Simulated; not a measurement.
# VPt3 (Pm-3m): convergence with wavefunction cutoff

Aim: find how far wavefunction cutoff must go before the results for VPt3 settle, at LDA. This setting moves, with any that are tied to it; all else stays.

Program: an electronic-structure code. These are calculated values, not measurements. Logs are shortened: lines on timing, memory, paths and dates and some standing lists are left out, and cuts for length are marked.

**1. Starting point**

Symmetry: Pm-3m, No. 221, cubic system. Conventional cell: a = 3.870 Å, b = 3.870 Å, c = 3.870 Å, α = 90.00°, β = 90.00°, γ = 90.00°. Pt (site symmetry 4/mmm) is surrounded by 8 Pt at 2.74 Å and 4 V at 2.74 Å. V (site symmetry m-3m) has 12 Pt at 2.74 Å as nearest neighbours.

**2. With wavefunction cutoff 400 eV**

File input.yaml:

```yaml
crystal:
  lattice:
    - [3.87, 0.0, 0.0]
    - [0.0, 3.87, 0.0]
    - [0.0, 0.0, 3.87]
  atoms:
    - { symbol: Pt, position: [0.5, 0.5, 0.0] }
    - { symbol: Pt, position: [0.5, 0.0, 0.5] }
    - { symbol: Pt, position: [0.0, 0.5, 0.5] }
    - { symbol: V, position: [0.0, 0.0, 0.0], spin: 2.0 }
hamiltonian:
  xc: lda
  pseudopotentials: { kind: paw, level: accurate }
magnetization:
  spin_polarized: true
kpoints:
  mp_grid: { grid: [6, 6, 6] }
scf:
  occupations: { method: gaussian, width: 0.1 }
output:
  forces: true
  stress: true
  eigenvalues: true
basis:
  ecutwfc: "400 eV"
```

Potentials or basis: built-in PAW earlier set.

On the command line:

```sh
dft run input.yaml --threads 2 --pin off --max-ram 5632MiB --backend cpu --events-out ev --progress --plain --runs-dir out
```

What it wrote:

```text
Warning: basis.ecutwfc = 400 eV is below the records' recommended 930 eV, and the density's cutoff is lower with it unless basis.ecutrho_ratio is high enough to keep the records' density cutoff: compare with a run at a higher cutoff
Warning: RAYON_NUM_THREADS=2 ignored (pool sized by the plan → 2); use --threads N
Engine: dft, aarch64-unknown-linux-gnu
Pseudopotentials: kind: paw, level: accurate
Pseudopotential: Pt, paw, valence charge 18, recommended cutoff 900 eV (high), Pt.paw
Pseudopotential: V, paw, valence charge 13, recommended cutoff 930 eV (high), V.paw
Functional definition: SPW92
  exchange = slater_x
  correlation = pw_c
Crystal: 4 atoms, lattice volume = 57.961 Å³
Basis set: ecut = 400 eV, 1021 PW (Γ)
Bands: 42, of which v1, the nominal top of the filled ones, is band 34 counted from 1 (33 counted from 0)
Symmetry: 48 space group operations
Space group: Pm-3m (ITA 221), of the structure as read, at distance tolerance 3.9e-5 Å
Magnetic group: BNS 221.92 (UNI 1594), of the structure as read, at distance tolerance 3.9e-5 Å
k-points: 20 of 216
Non-local potential: Pt, projectors of the file, l = 0: 2, l = 1: 2, l = 2: 2, l = 3: 2
Non-local potential: V, projectors of the file, l = 0: 2, l = 1: 2, l = 2: 2, l = 3: 1
PAW form: soft (Blöchl's): semilocal exchange-correlation on the pseudo side does not see the compensation charge
PAW frozen core: Pt, regenerated for the run's functional, and the local potential with it (the file was generated under x = pbe(κ = 0.804, μ = 0.2195149727645171), c = pbe(β = 0.06672455060314922))
PAW frozen core: V, regenerated for the run's functional, and the local potential with it (the file was generated under x = pbe(κ = 0.804, μ = 0.2195149727645171), c = pbe(β = 0.06672455060314922))
PAW one-centre angular grid: Pt, 590 points (default); XC on 64 Gauss nodes
PAW one-centre angular grid: V, 590 points (default); XC on 64 Gauss nodes
Initial density: superposition of atomic densities (chi_scale 0.1, normalization cell, long waves kept (reshape's long-wave potential 0.00 eV rms))
Starting moments: Σ|m| = 2 μB on 1 of 4 sites
Initial wavefunctions: pseudopotential atomic-orbital guess
Functional: x = slater, c = lda
SCF iter   1: F=—  HF=-39679.119155 eV  |F-HF|=—  |Δ(HF+E_count)|=         —  Δρ=9.74e-2 (↑9.04e-2 ↓9.74e-2)  dr2=3.21e1  dr2_m=9.75e-2  M=1.699 μB ∫|m|=1.807 μB  β_m=0.30  ethr=3.10e-3  ⟨swp⟩=4.7  Hψ=5092  notcnv=0  defer=1
Mixer restart at iter 1: flushing history
preconditioner: auto → Kerker (q_TF=auto, 2.795 Å⁻¹)  [metal: Δε(μ)=0.001 eV  Ē_g=7.325 eV  σ=0.100 eV  W_gap=0.01  n_scr=18 (ndim 8)  ℏωp=28.9 eV  f_vac=0.000  D(μ)=4.84/eV (n_scr^D=56)]
spin=Collinear: Kerker preconditioning applied to the charge; magnetization (m = ρ↑ − ρ↓) channel mixes plain (no charge-response kernel on spin).
SCF iter   2: F=—  HF=-39675.674693 eV  |F-HF|=—  |Δ(HF+E_count)|=    3.44e0  Δρ=5.14e-2 (↑5.14e-2 ↓4.74e-2)  dr2=7.82e0  dr2_m=6.88e-2  M=1.560 μB ∫|m|=1.807 μB  β_m=0.44  ethr=3.10e-3  ⟨swp⟩=2.1  Hψ=2957  notcnv=0  defer=76
[... 8 lines left out ...]
SCF iter  11: F=-39674.033765 eV  HF=-39674.033765 eV  |F-HF|=7.86e-10  |Δ(HF+E_count)|=  2.40e-10  Δρ=5.63e-7 (↑5.63e-7 ↓3.79e-7)  dr2=8.26e-10  dr2_m=1.36e-11  M=1.242 μB ∫|m|=1.476 μB  ethr=1.06e-11  ⟨swp⟩=6.8  Hψ=5373  notcnv=0
SCF 1 converged in 11 iterations: F = -39674.033765 eV  dr2 = 8.26e-10
SCF converged after 11 iterations
Magnetization: 1.2419 μB (34.1210 up, 32.8790 down)
Absolute magnetization: 1.4799 μB (∫|ρ↑−ρ↓|, with the PAW one-centre terms)
Spin contamination: 0.0759 ħ² per cell (⟨S²⟩ above its minimum at these occupations)
Per-site moments (μB) at R_I (Å): [(-0.03195882610220887, 1.1288075878166748), (-0.031958826102208744, 1.1288075878166748), (-0.03195882610220898, 1.1288075878166748), (1.222023151801617, 1.1288075878166748)]
Free energy (F): -39674.033765 eV
Harris-Foulkes:  -39674.033765 eV  (|F-HF|=7.86e-10)
Internal energy: -39674.007158 eV  (E = F + TS)
E sigma→0 (E₀):  -39674.020462 eV
Entropy (-TS):   -0.026607 eV (-6.652 meV/atom)
Fermi energy:    22.495972 eV
--- Per-component energies (eV) ---
  E_band       = -551.494808
  E_kinetic    = 2915.767069
  E_local      = -7629.180601  (includes V_loc(G=0)·N_el)
  E_nonlocal   = 2234.783340
  E_hartree    = 1996.281100
  E_xc         = -1293.075123
  E_vxc        = -1256.515619  (∫ρ·V_xc dr)
  E_paw        = -28249.136335  (= ΣΔE_a)
  E_vpaw       = -808.909418  (= ΣTr[D̂ρ^β])
  E_aug_tail   = -0.002008  (compensation charges beyond the density's cutoff)
  E_ewald      = -9651.182873
  E_core_change = 1.738273  (= ΣΔE_core)
  E_smearing   = -0.026607  (= −TS)
  E_closure    = -0.000000  (closes the sum)
  Σ components = -39674.033765   (vs F -39674.033765, Δ=0.00e0)
--- Forces (eV/Å), atoms counted from 1 ---
  atom   1  Pt     0.00000000    -0.00000000     0.00000000
  atom   2  Pt     0.00000000    -0.00000000    -0.00000000
  atom   3  Pt     0.00000000    -0.00000000    -0.00000000
  atom   4  V     -0.00000000     0.00000000    -0.00000000
  max |Σ_I F_I| component: 7.47e-29 eV/Å
--- Stress (GPa, compression-positive) ---
       -3.994733       0.000000       0.000000
        0.000000      -3.994733       0.000000
        0.000000       0.000000      -3.994733
  P = ⅓ Tr σ = -3.9947 GPa (-39.947 kbar)
--- Band table (eV; the first three rows and the last of 40) ---
  k-point 0 ↑: bands = ["-76.7201", "-76.6802", "-76.6802", "-43.3363", "-30.9073", "-30.9073", "-30.9073", "-30.6834", "-30.6834", "-30.6834", "-30.5372", "-30.5372", "-30.5372", "-17.1538", "-17.1538", "-17.1538", "12.1328", "14.9664", "15.4856", "15.4856", "15.7419", "15.7419", "15.7419", "18.9346", "18.9346", "18.9346", "20.9812", "20.9812", "22.2537", "22.7841", "22.7841", "22.7841", "23.4474", "23.4474", "24.0498", "24.0498", "24.0498", "24.0702", "24.0702", "24.0702", "31.0320", "31.0320"]
  k-point 1 ↑: bands = ["-76.7178", "-76.6826", "-76.6802", "-43.3436", "-30.8935", "-30.8935", "-30.8837", "-30.6875", "-30.6875", "-30.6847", "-30.5631", "-30.5474", "-30.5474", "-17.2143", "-17.1801", "-17.1801", "12.5026", "15.2037", "15.6130", "15.7864", "15.8772", "15.9542", "15.9542", "18.7124", "19.0327", "19.0327", "20.6263", "21.0124", "21.3767", "21.3767", "21.8909", "22.4494", "22.7788", "23.1821", "23.1877", "23.1877", "23.2372", "24.0018", "26.0256", "26.0256", "30.5690", "31.5960"]
  k-point 2 ↑: bands = ["-76.7117", "-76.6887", "-76.6802", "-43.3468", "-30.8603", "-30.8603", "-30.8190", "-30.7009", "-30.7009", "-30.6867", "-30.6321", "-30.5679", "-30.5679", "-17.2211", "-17.2059", "-17.2059", "13.5075", "15.6688", "15.8835", "16.2151", "16.5813", "16.6351", "16.6351", "18.1855", "19.0236", "19.0236", "19.7905", "19.9624", "19.9624", "20.2458", "20.7784", "21.2712", "22.2599", "22.2599", "22.5883", "22.7834", "22.8618", "23.9910", "28.3408", "28.3408", "29.8883", "31.2776"]
  k-point 19 ↓: bands = ["-76.7099", "-76.7099", "-76.7099", "-42.1617", "-31.0386", "-30.8936", "-30.8936", "-30.8936", "-30.5771", "-30.5771", "-30.5771", "-30.5697", "-30.5697", "-16.0547", "-16.0547", "-16.0547", "15.0558", "15.0558", "15.0558", "15.4232", "18.0699", "18.0699", "18.0699", "18.9742", "18.9742", "18.9742", "19.6583", "19.6583", "21.6200", "21.8939", "21.8939", "21.8939", "22.2654", "22.2654", "22.2654", "23.8947", "23.8947", "23.8947", "24.3216", "24.3216", "28.3051", "28.3051"]
```

Wall time 3.4 s (2 threads of Arm Neoverse V2, shared host); peak memory 0.34 GiB.

What came out:

| Quantity | Value |
| --- | --- |
| Free energy | -39674.0338 eV |
| Pressure | -4.0 GPa |
| Band gap on the k mesh | none (metal or under the smearing width) |
| Net moment | 1.24 μB per cell |
| Absolute moment | 1.48 μB per cell |
| Site moments | Pt -0.03; V +1.22 μB |

**3. With wavefunction cutoff 500 eV**

input.yaml, as its differences from that of step 2:

```diff
@@ -24,2 +24,2 @@
 basis:
-  ecutwfc: "400 eV"
+  ecutwfc: "500 eV"
```

Potentials or basis: built-in PAW earlier set.

On the command line:

```sh
dft run input.yaml --threads 2 --pin off --max-ram 5632MiB --backend cpu --events-out ev --progress --plain --runs-dir out
```

Run time: 4.3 s. Hardware: 2 threads of Arm Neoverse V2, shared host; peak memory 0.37 GiB.

Results:

| Property | Result |
| --- | --- |
| Free energy | -39678.2031 eV |
| Pressure | -6.1 GPa |
| Band gap on the k mesh | none (metal or under the smearing width) |
| Net moment | 1.26 μB per cell |
| Absolute moment | 1.55 μB per cell |
| Site moments | Pt -0.04; V +1.27 μB |

**4. With wavefunction cutoff 600 eV**

input.yaml, as its differences from that of step 3:

```diff
@@ -24,2 +24,2 @@
 basis:
-  ecutwfc: "500 eV"
+  ecutwfc: "600 eV"
```

On the command line:

```sh
dft run input.yaml --threads 2 --pin off --max-ram 5632MiB --backend cpu --events-out ev --progress --plain --runs-dir out
```

It took 5 s on 2 threads of Arm Neoverse V2, shared host; peak memory 0.4 GiB.

Results:

| Item | Value |
| --- | --- |
| Free energy | -39678.8590 eV |
| Pressure | -5.8 GPa |
| Band gap on the k mesh | none (metal or under the smearing width) |
| Net moment | 1.26 μB per cell |
| Absolute moment | 1.56 μB per cell |
| Site moments | Pt -0.04; V +1.28 μB |

**5. With wavefunction cutoff 700 eV**

input.yaml, as its differences from that of step 4:

```diff
@@ -24,2 +24,2 @@
 basis:
-  ecutwfc: "600 eV"
+  ecutwfc: "700 eV"
```

On the command line:

```sh
dft run input.yaml --threads 2 --pin off --max-ram 5632MiB --backend cpu --events-out ev --progress --plain --runs-dir out
```

It took 6.5 s on 2 threads of Arm Neoverse V2, shared host; peak memory 0.44 GiB.

Results:

| Quantity | Value |
| --- | --- |
| Free energy | -39678.9579 eV |
| Pressure | -5.8 GPa |
| Band gap on the k mesh | none (metal or under the smearing width) |
| Net moment | 1.26 μB per cell |
| Absolute moment | 1.56 μB per cell |
| Site moments | Pt -0.04; V +1.28 μB |

**6. With wavefunction cutoff 850 eV**

input.yaml, as its differences from that of step 5:

```diff
@@ -24,2 +24,2 @@
 basis:
-  ecutwfc: "700 eV"
+  ecutwfc: "850 eV"
```

Potentials or basis: built-in PAW earlier set.

On the command line:

```sh
dft run input.yaml --threads 2 --pin off --max-ram 5632MiB --backend cpu --events-out ev --progress --plain --runs-dir out
```

It took 8.4 s on 2 threads of Arm Neoverse V2, shared host; peak memory 0.5 GiB.

It converged, with:

| Property | Result |
| --- | --- |
| Free energy | -39678.9735 eV |
| Pressure | -5.8 GPa |
| Band gap on the k mesh | none (metal or under the smearing width) |
| Net moment | 1.26 μB per cell |
| Absolute moment | 1.56 μB per cell |
| Site moments | Pt -0.04; V +1.28 μB |

**7. With wavefunction cutoff 1000 eV**

input.yaml, as its differences from that of step 6:

```diff
@@ -24,2 +24,2 @@
 basis:
-  ecutwfc: "850 eV"
+  ecutwfc: "1000 eV"
```

On the command line:

```sh
dft run input.yaml --threads 2 --pin off --max-ram 5632MiB --backend cpu --events-out ev --progress --plain --runs-dir out
```

Run time: 9.8 s. Hardware: 2 threads of Arm Neoverse V2, shared host; peak memory 0.55 GiB.

Results (log left out):

- Free energy: -39678.9767 eV
- Pressure: -5.8 GPa
- Band gap on the k mesh: none (metal or under the smearing width)
- Net moment: 1.26 μB per cell
- Absolute moment: 1.56 μB per cell
- Site moments: Pt -0.04; V +1.28 μB

**8. With wavefunction cutoff 1200 eV**

input.yaml, as its differences from that of step 7:

```diff
@@ -24,2 +24,2 @@
 basis:
-  ecutwfc: "1000 eV"
+  ecutwfc: "1200 eV"
```

On the command line:

```sh
dft run input.yaml --threads 2 --pin off --max-ram 5632MiB --backend cpu --events-out ev --progress --plain --runs-dir out
```

It took 13 s on 2 threads of Arm Neoverse V2, shared host; peak memory 0.65 GiB.

The run converged. Its results:

```
Free energy            : -39678.9789 eV
Pressure               : -5.8 GPa
Band gap on the k mesh : none (metal or under the smearing width)
Net moment             : 1.26 μB per cell
Absolute moment        : 1.56 μB per cell
Site moments           : Pt -0.04; V +1.28 μB
```

**9. With wavefunction cutoff 1400 eV**

input.yaml, as its differences from that of step 8:

```diff
@@ -24,2 +24,2 @@
 basis:
-  ecutwfc: "1200 eV"
+  ecutwfc: "1400 eV"
```

Potentials or basis: built-in PAW earlier set.

On the command line:

```sh
dft run input.yaml --threads 2 --pin off --max-ram 5632MiB --backend cpu --events-out ev --progress --plain --runs-dir out
```

It took 15 s on 2 threads of Arm Neoverse V2, shared host; peak memory 0.74 GiB.

It converged, with:

```yaml
Free_energy: -39678.9811 eV
Pressure: -5.8 GPa
Band_gap_on_the_k_mesh: none (metal or under the smearing width)
Net_moment: 1.26 μB per cell
Absolute_moment: 1.56 μB per cell
Site_moments: Pt -0.04; V +1.28 μB
```

**10. With wavefunction cutoff 1700 eV**

input.yaml, as its differences from that of step 9:

```diff
@@ -24,2 +24,2 @@
 basis:
-  ecutwfc: "1400 eV"
+  ecutwfc: "1700 eV"
```

On the command line:

```sh
dft run input.yaml --threads 2 --pin off --max-ram 5632MiB --backend cpu --events-out ev --progress --plain --runs-dir out
```

Run time: 22 s. Hardware: 2 threads of Arm Neoverse V2, shared host; peak memory 0.93 GiB.

Results (log left out):

- Free energy: -39678.9910 eV
- Pressure: -5.8 GPa
- Band gap on the k mesh: none (metal or under the smearing width)
- Net moment: 1.26 μB per cell
- Absolute moment: 1.56 μB per cell
- Site moments: Pt -0.04; V +1.28 μB

**11. Result**

```tsv
wavefunction cutoff	energy less the tightest run, at zero smearing (meV/atom)	pressure (GPa)	absolute moment (μB)	SCF cycles	CPU time (s)	peak memory (GiB)
400 eV	1239.44	-3.99	1.48	11	6.4	0.34
500 eV	196.96	-6.12	1.55	11	8.1	0.37
600 eV	33.00	-5.76	1.56	11	9.6	0.4
700 eV	8.29	-5.79	1.56	11	13	0.44
850 eV	4.38	-5.79	1.56	11	16	0.5
1000 eV	3.57	-5.80	1.56	11	19	0.55
1200 eV	3.03	-5.79	1.56	11	26	0.65
1400 eV	2.48	-5.80	1.56	11	29	0.74
1700 eV	0.00	-5.80	1.56	11	43	0.93
```

Against the tightest run, the pressure stays within 0.1 GPa from 600 eV on; the absolute moment stays within 0.02 μB from 500 eV on. Not settled before the last step: the energy (to 1 meV/atom). The tightest run that finished is the yardstick and may itself not be fully converged.

Caveats: the PAW data sets come from PBE, with cores solved anew for the run's functional, which leaves a small shift of forces and pressure.
